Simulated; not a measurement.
HBr, one cell by several methods

```
CELL_PARAMETERS angstrom
3.06000 -2.72000 0.00000
3.06000 2.72000 0.00000
0.00000 0.00000 5.61400
ATOMIC_POSITIONS crystal
H 0.92500 0.07500 0.82100
H 0.07500 0.92500 0.32100
Br 0.75000 0.25000 0.00000
Br 0.25000 0.75000 0.50000
```

Atom numbers follow the list: H1, H2, Br3, Br4.

Conventional cell: a = 6.120 Å, b = 5.440 Å, c = 5.614 Å, α = 90.00°, β = 90.00°, γ = 90.00°. Around H (atom 1) lie 1 Br at 1.38 Å. Br (atom 3) has 1 H at 1.38 Å as nearest neighbours.

The cell comes from COD entry 1538548, which wasn't checked; take it as a given geometry.

All numbers are computed: DFT, PBE, PAW with the program's default frozen-core files, scalar-relativistic; DFT, PBE, all-electron LAPW, scalar-relativistic.

For PAW: a Γ-centred 6×6×4 k mesh, Fermi–Dirac smearing of 0.02 eV, cutoff 420 eV, no spin polarisation. LAPW targets a basis error of 0.5 meV/atom. The runs share mesh, smearing and spin set-up. Plane-wave (PAW) pressures include the program's estimate of the Pulay term.

Stress and pressure are positive in compression.

Levels count from the top of the valence band.

PAW results:

```json
{"quantity": "pressure (GPa)", "PAW": "3.50"}
{"quantity": "stress xx (GPa)", "PAW": "1.05"}
{"quantity": "stress yy (GPa)", "PAW": "4.55"}
{"quantity": "stress zz (GPa)", "PAW": "4.89"}
{"quantity": "force on H1, z (eV/Å)", "PAW": "-1.221"}
{"quantity": "force on Br3, z (eV/Å)", "PAW": "1.221"}
{"quantity": "band gap (eV)", "PAW": "4.771"}
{"quantity": "highest filled level at Γ (eV)", "PAW": "0.000"}
{"quantity": "lowest empty level at Γ (eV)", "PAW": "4.771"}
{"quantity": "highest filled level at G0 (eV)", "PAW": "-1.104"}
{"quantity": "lowest empty level at G0 (eV)", "PAW": "6.541"}
{"quantity": "highest filled level at B0 (eV)", "PAW": "-1.104"}
{"quantity": "lowest empty level at B0 (eV)", "PAW": "6.541"}
```

Problem. What does all-electron LAPW give for the same quantities?

Solution. 
```
                       quantity    LAPW
                 pressure (GPa)    3.47
                stress xx (GPa)    1.05
                stress yy (GPa)    4.51
                stress zz (GPa)    4.85
          force on H1, z (eV/Å)  -1.208
         force on Br3, z (eV/Å)   1.208
                  band gap (eV)   4.770
 highest filled level at Γ (eV)   0.000
   lowest empty level at Γ (eV)   4.770
highest filled level at G0 (eV)  -1.104
  lowest empty level at G0 (eV)   6.540
highest filled level at B0 (eV)  -1.104
  lowest empty level at B0 (eV)   6.540
```

Time and hardware: of two timed runs behind this (inputs of 4 atoms), the shorter took 60 s of wall time and the longer 3.7 min, on one thread (processor not recorded). The program was a development build.
